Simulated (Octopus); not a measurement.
# Mg2Ge (Fm-3m) in Octopus: reference runs

How does Mg2Ge come out in PBE? The cell is run as given.

Everything below comes from runs of Octopus 16.4. Logs are shortened: lines on timing, memory, paths and dates and some standing lists are left out, and cuts for length are marked.

### Step 1. Starting point

The structure is cubic, space group Fm-3m (No. 225). The conventional cell has a = 6.378 Å, b = 6.378 Å, c = 6.378 Å, α = 90.00°, β = 90.00°, γ = 90.00°. Around Ge (site symmetry m-3m) lie 8 Mg at 2.76 Å. Mg (site symmetry -43m) is surrounded by 4 Ge at 2.76 Å.

### Step 2. Single point, PBE

File inp:

```
CalculationMode = gs
UnitsOutput = eV_Angstrom
PeriodicDimensions = 3
ExperimentalFeatures = yes
PseudopotentialSet = pseudodojo_pbe
%LatticeParameters
 1*angstrom | 1*angstrom | 1*angstrom
%
%LatticeVectors
 0 | 3.189 | 3.189
 3.189 | 0 | 3.189
 3.189 | 3.189 | 0
%
%ReducedCoordinates
 "Ge" | 0 | 0 | 0
 "Mg" | 0.75 | 0.75 | 0.75
 "Mg" | 0.25 | 0.25 | 0.25
%
%Spacing
 0.13264491*angstrom | 0.13264491*angstrom | 0.13264491*angstrom
%
DerivativesOrder = 8
%KPointsGrid
 7 | 7 | 7
%
KPointsUseSymmetries = yes
XCFunctional = gga_x_pbe + gga_c_pbe
SmearingFunction = fermi_dirac
Smearing = 0.05*eV
ExtraStates = 7
Eigensolver = chebyshev_filter
ConvRelDens = 3e-7
MaximumIter = 120
```

Potentials or basis: pseudodojo_pbe (PseudoDojo 0.5, PBE).

Command:

```sh
OMP_NUM_THREADS=1 octopus > out.log
```

out.log:

```text
Running octopus

Version                : 16.4
Optional libraries     :

************************** Calculation Mode **************************
Input: [CalculationMode = gs]
**********************************************************************

Input: [SpinComponents = unpolarized]

******************************* Space ********************************
Octopus will run in 3 dimension(s).
Octopus will treat the system as periodic in 3 dimension(s).
**********************************************************************

Input: [AllElectronType = no]
Input: [PseudopotentialSet = pseudodojo_pbe]
Reading Coordinates from ReducedCoordinates block

****************************** Species *******************************
  Species 'Ge'
    type             : pseudopotential
    file             : 'Ge.upf'
    file format      : UPF2
    valence charge   : 14.0
    atomic number    :  32
    form on file     : kleinman-bylander
    lmax             : 2
    llocal           : -1
    projectors per l : 2
    total projectors : 6
    application form : kleinman-bylander
    orbitals         :  9
    bound orbitals   :  9

  Species 'Mg'
    type             : pseudopotential
    file             : 'Mg.upf'
    file format      : UPF2
    valence charge   : 10.0
    atomic number    :  12
    form on file     : kleinman-bylander
    lmax             : 1
    llocal           : -1
    projectors per l : 2
    total projectors : 4
    application form : kleinman-bylander
    orbitals         :  5
    bound orbitals   :  5

**********************************************************************

***************************** Symmetries *****************************
Space group No.  225
International: Fm-3m
Schoenflies: Oh^5
Info: The system has    48 symmorphic symmetries that can be used.
  Index                Rotation matrix                      Fractional translations
    1 :     1   0   0     0   1   0     0   0   1      0.000000    0.000000    0.000000
    2 :    -1   0   0     0  -1   0     0   0  -1      0.000000    0.000000    0.000000
    3 :     1   0  -1     1   0   0     1  -1   0      0.000000    0.000000    0.000000
    4 :    -1   0   1    -1   0   0    -1   1   0      0.000000    0.000000    0.000000
    5 :     0   1  -1     1   0  -1     0   0  -1      0.000000    0.000000    0.000000
    6 :     0  -1   1    -1   0   1     0   0   1      0.000000    0.000000    0.000000
[... 40 lines left out ...]
   47 :     0   1  -1    -1   1   0     0   1   0      0.000000    0.000000    0.000000
   48 :     0  -1   1     1  -1   0     0  -1   0      0.000000    0.000000    0.000000
Info: The system also has     0 nonsymmorphic symmetries (not used for electrons).
**********************************************************************

Input: [CurvMethod = curv_affine]
Input: [DerivativesStencil = stencil_stargeneral]

****************************** Lattice *******************************
  Lattice Vectors [A]
    0.000000    3.189000    3.189000
    3.189000    0.000000    3.189000
    3.189000    3.189000    0.000000
  Cell volume =            64.8625 [A^3]
  Reciprocal-Lattice Vectors [A^-1]
   -0.985134    0.985134    0.985134
    0.985134   -0.985134    0.985134
    0.985134    0.985134   -0.985134
  Cell angles [degree]
    alpha =   60.000
    beta  =   60.000
    gamma =   60.000
**********************************************************************

Checking if the generated full k-point grid is symmetric

    20 k-points generated from parameters :
 ---------------------------------------------------
    n =    7    7    7

    s1  =  0.50  0.50  0.50

   index |      weight  |             coordinates              |
       1 |     0.002915 |    0.000000    0.000000    0.000000  |
       2 |     0.023324 |    0.142857    0.000000    0.000000  |
       3 |     0.017493 |    0.142857    0.142857    0.000000  |
       4 |     0.034985 |   -0.142857    0.142857    0.000000  |
       5 |     0.069971 |   -0.142857    0.142857    0.142857  |
       6 |     0.023324 |    0.285714    0.000000    0.000000  |
[... 12 lines left out ...]
      19 |     0.017493 |    0.428571    0.428571    0.000000  |
      20 |     0.034985 |   -0.428571    0.428571    0.000000  |

Input: [SmearingFunction = fermi_dirac]
[... 33 lines left out ...]
  Correlation
    Perdew, Burke & Ernzerhof (GGA)
    [1] J. P. Perdew, K. Burke, and M. Ernzerhof.,  Phys. Rev. Lett. 77, 3865 (1996)
    [2] J. P. Perdew, K. Burke, and M. Ernzerhof.,  Phys. Rev. Lett. 78, 1396 (1997)

**********************************************************************
[... 5 lines left out ...]
**********************************************************************

Info: FFT grid dimensions       = 34 x 34 x 34
      Total grid size           = 39304 (      0.3 MiB )
      Inefficient FFT grid. A better grid would be: 36 36 36
Input: [FilterPotentials = filter_TS]
Info: Pseudopotential for Ge
  Radii for localized parts:
    local part     =  1.2 A
    non-local part =  1.3 A
    orbitals       =  5.9 A

Info: Pseudopotential for Mg
  Radii for localized parts:
    local part     =  1.2 A
    non-local part =  1.1 A
    orbitals       =  5.9 A

Input: [RelativisticCorrection = non_relativistic]
Input: [DFTULevel = dft_u_none]
Input: [MagneticConstrain = 0]

[... 7 lines left out ...]
      Block       1 contains       4 states:       1 -       4
      Block       2 contains       4 states:       5 -       8
      Block       3 contains       4 states:       9 -      12
      Block       4 contains       4 states:      13 -      16
      Block       5 contains       4 states:      17 -      20
      Block       6 contains       4 states:      21 -      24
Info: Ground-state allocation done.
Info: Could not find 'restart/gs' directory for restart.
[... 5 lines left out ...]

**************************** Eigensolver *****************************
Input: [Eigensolver = chebyshev_filter]
Input: [SubspaceDiagonalization = standard]
**********************************************************************

Input: [MixField = potential] (what to mix during SCF cycles)
Input: [MixingScheme = broyden]
Info: Mixing uses    4 steps and restarts after   20 steps.
Input: [LCAOStart = lcao_states]
Input: [LCAOScaleFactor = 1.000]
Input: [LCAOMaximumOrbitalRadius = 10.58 A]

** Warning:
**   Cannot do LCAO for all states because there are not enough atomic orbitals.
**   Required: 24. Available: 19. 5 orbitals will be randomized.

Info: Unnormalized total charge =     34.008073
Info: Renormalized total charge =     34.000000
Info: Setting up Hamiltonian.
Info: Performing initial LCAO calculation with     19 orbitals.
Info: Getting Hamiltonian matrix elements.

Eigenvalues [eV]
 #st  Spin   Eigenvalue      Occupation
#k =       1, k = (  0.000000,  0.000000,  0.000000)
   1   --   -72.992448       2.000000
   2   --   -72.989577       2.000000
   3   --   -39.792877       2.000000
   4   --   -39.788757       2.000000
   5   --   -39.788757       2.000000
   6   --   -39.779053       2.000000
[... 11 lines left out ...]
  18   --     3.506155       2.000000
  19   --     8.617913       0.000000
#k =       2, k = (  0.142857,  0.000000,  0.000000)
   1   --   -72.956415       2.000000
   2   --   -72.953660       2.000000
   3   --   -39.493280       2.000000
   4   --   -39.489609       2.000000
   5   --   -39.478854       2.000000
   6   --   -39.475183       2.000000
[... 11 lines left out ...]
  18   --     4.769674       2.000000
  19   --     8.856707       0.000000
[... 18 further k-points ...]
Fermi energy =     6.396232 eV
Generating random wavefunctions for states       20 and above
Orthogonalizing wavefunctions.
Info: Ground-state restart information will be written to 'restart/gs'.
Info: SCF using complex wavefunctions.
Info: Starting SCF iteration.

** Warning:
**   Symmetrization discrepancy ratio (scalar) =  2.41746E-03

*********************** SCF CYCLE ITER #    1 ************************
 etot  = -5.68046213E+03 abs_ev   =  1.38E+02 rel_ev   =  1.35E-01
 ediff =        2.09E+02 abs_dens =  2.06E+00 rel_dens =  6.07E-02
Matrix vector products: 500
Converged eigenvectors: 0

#  State  KPoint  Eigenvalue [eV]  Occupation    Error
      1       1      -72.993965    2.000000   ( 7.0E-08)
      1       2      -72.993812    2.000000   ( 7.7E-06)
      1       3      -72.993770    2.000000   ( 1.3E-05)
      1       4      -72.993576    2.000000   ( 1.3E-05)
      1       5      -72.993461    2.000000   ( 1.7E-05)
      1       6      -72.993382    2.000000   ( 2.1E-05)
      1      10      -72.993332    2.000000   ( 2.8E-05)
      1       9      -72.993139    2.000000   ( 2.2E-05)
[... 23 lines left out ...]
     24      13       12.806432    0.000000   ( 1.3E-01)
     24      12       12.986071    0.000000   ( 1.4E-01)
     24       1       13.129532    0.000000   ( 3.7E-02)
     24      18       13.150755    0.000000   ( 9.3E-02)
     24      16       13.174614    0.000000   ( 1.1E-01)
     24      19       13.222162    0.000000   ( 9.5E-02)
     24      17       13.581761    0.000000   ( 1.1E-01)
     24      20       14.204022    0.000000   ( 9.4E-02)

Density of states:

--------------------------%-------------------------------------------
--------------------------%-------------------------------------------
--------------------------%-------------%-----------------------------
--------------------------%-------------%-----------------------------
--------------------------%-------------%-----------------------------
--------------------------%-------------%-----------------------------
--------------------------%-------------%-----------------------------
%-------------------------%-------------%-----------------------------
%-------------------------%-------------%-----------%---%-%--%%-%-----
%-------------------------%-------------%-----------%---%%%--%%%%%%%%-
                                                           ^

Fermi energy =     1.979339 eV

**********************************************************************

** Warning:
**   Symmetrization discrepancy ratio (scalar) =  2.20483E-03

*********************** SCF CYCLE ITER #    2 ************************
 etot  = -5.66190030E+03 abs_ev   =  4.90E+00 rel_ev   =  4.84E-03
 ediff =        6.82E-01 abs_dens =  5.09E-01 rel_dens =  1.50E-02
Matrix vector products: 500
Converged eigenvectors: 0
[... 139 lines left out ...]
*********************** SCF CYCLE ITER #   14 ************************
 etot  = -5.66392880E+03 abs_ev   =  3.45E-04 rel_ev   =  3.39E-07
 ediff =        2.18E-05 abs_dens =  4.45E-06 rel_dens =  1.31E-07
Matrix vector products: 500
Converged eigenvectors: 26

#  State  KPoint  Eigenvalue [eV]  Occupation    Error
      1       1      -74.073550    2.000000   ( 2.7E-08)
      1       2      -74.073405    2.000000   ( 4.4E-08)
      1       3      -74.073366    2.000000   ( 2.7E-08)
      1       4      -74.073182    2.000000   ( 2.7E-08)
      1       5      -74.073074    2.000000   ( 2.7E-08)
      1       6      -74.072999    2.000000   ( 4.3E-08)
      1      10      -74.072953    2.000000   ( 3.6E-08)
      1       9      -74.072770    2.000000   ( 2.6E-08)
[... 23 lines left out ...]
     24      16       11.199039    0.000000   ( 1.9E-02)
     24      14       11.221050    0.000000   ( 3.0E-02)
     24      10       11.286947    0.000000   ( 4.2E-02)
     24      11       11.306617    0.000000   ( 2.0E-02)
     24      19       12.092165    0.000000   ( 2.9E-02)
     24      18       12.293416    0.000000   ( 3.4E-02)
     24      17       12.376765    0.000000   ( 3.5E-02)
     24      20       12.826202    0.000000   ( 2.5E-02)

Density of states:

--------------------------%-------------------------------------------
--------------------------%-------------------------------------------
--------------------------%---------------%---------------------------
--------------------------%---------------%---------------------------
--------------------------%---------------%---------------------------
--------------------------%---------------%---------------------------
--------------------------%---------------%---------------------------
%-------------------------%---------------%-----------------------%---
%-------------------------%---------------%----------------%--%%%-%---
%-------------------------%---------------%----------%%--%%%%-%%%%%%--
                                                             ^

Fermi energy =     2.177748 eV

**********************************************************************

Info: SCF converged in   14 iterations

** Warning:
**   Some of the states are not fully converged!

Info: Number of matrix-vector products:       7000
Info: Finished writing information to 'restart/gs'.

Octopus emitted 17 warnings.
```

Wall time 4.9 min (1 thread of Arm Neoverse V2, shared host); peak memory 0.95 GiB.

Results:

| Property | Result |
| --- | --- |
| Free energy | -5663.9294 eV |
| Band gap on the k mesh | 0.27 eV, indirect (least direct gap 1.04 eV) |

Caveat: an odd mesh through Γ misses points on the zone boundary, where band edges often lie.
